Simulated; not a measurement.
Here is a calculation.

File input.yaml:

```yaml
crystal:
  lattice:
    - [4.1521, 0.0, 0.0]
    - [-2.07605, 3.5958240791, 0.0]
    - [0.0, 0.0, 5.6719]
  atoms:
    - { symbol: Te, position: [0.6666666667, 0.3333333333, 0.75] }
    - { symbol: Te, position: [0.3333333333, 0.6666666667, 0.25] }
    - { symbol: Pd, position: [0.0, 0.0, 0.5] }
    - { symbol: Pd, position: [0.0, 0.0, 0.0] }
hamiltonian:
  xc: lda
  pseudopotentials: { kind: paw }
kpoints:
  mp_grid: { grid: [7, 7, 5] }
  band_path:
    path:
      - [[0.0, 0.0, 0.0], [0.5, 0.0, 0.0], [0.3333333333, 0.3333333333, 0.0], [0.0, 0.0, 0.0], [0.0, 0.0, 0.5], [0.5, 0.0, 0.5], [0.3333333333, 0.3333333333, 0.5], [0.0, 0.0, 0.5]]
      - [[0.5, 0.0, 0.5], [0.5, 0.0, 0.0]]
      - [[0.3333333333, 0.3333333333, 0.0], [0.3333333333, 0.3333333333, 0.5]]
    npoints: 14
scf:
  occupations: { method: fermi_dirac, width: 0.05 }
  n_extra_bands: 10
output:
  forces: true
  stress: true
  eigenvalues: true
  fatbands: false
```

Potentials or basis: built-in PAW.

Run with:

```sh
$ dft run input.yaml --threads 2 --pin off --max-ram 5632MiB --backend cpu --events-out ev --progress --plain --runs-dir out
```

Question: Estimate the band gap on the k mesh.

Answer: None (metal or under the smearing width).

Question: What does it give for the pressure?

Answer: -3.4 GPa.

Levels at the corners of the path, in eV from the Fermi level:
| point | band 32 | band 33 | band 34 | band 35 | band 36 | band 37 |
| --- | --- | --- | --- | --- | --- | --- |
| Γ | -1.14 | -0.30 | 0.44 | 1.75 | 1.75 | 2.30 |
| M | -2.21 | -2.19 | -1.63 | 0.82 | 2.20 | 3.90 |
| K | -2.22 | -1.16 | -1.16 | -0.52 | -0.52 | 2.93 |
| Γ | -1.14 | -0.30 | 0.44 | 1.75 | 1.75 | 2.30 |
| A | -1.92 | 0.81 | 0.81 | 0.81 | 0.81 | 4.42 |
| L | -2.66 | -0.47 | -0.47 | 0.40 | 0.40 | 3.30 |
| H | -2.37 | -1.99 | -1.99 | 2.05 | 2.05 | 5.28 |
| A | -1.92 | 0.81 | 0.81 | 0.81 | 0.81 | 4.42 |
| L | -2.66 | -0.47 | -0.47 | 0.40 | 0.40 | 3.30 |
| M | -2.21 | -2.19 | -1.63 | 0.82 | 2.20 | 3.90 |
| K | -2.22 | -1.16 | -1.16 | -0.52 | -0.52 | 2.93 |
| H | -2.37 | -1.99 | -1.99 | 2.05 | 2.05 | 5.28 |

Caveat: spin-orbit coupling is left out, which moves the levels of the heavy elements; the PAW data sets come from PBE, with cores solved anew for the run's functional, which leaves a small shift of forces and pressure.

Cost: the LDA band structure behind this (4 atoms in its input) took 2.4 s of wall time on 2 threads of AMD EPYC 9R45 (Zen 5), with a peak memory of 0.53 GiB. The host was shared with other jobs. The program was a development build.
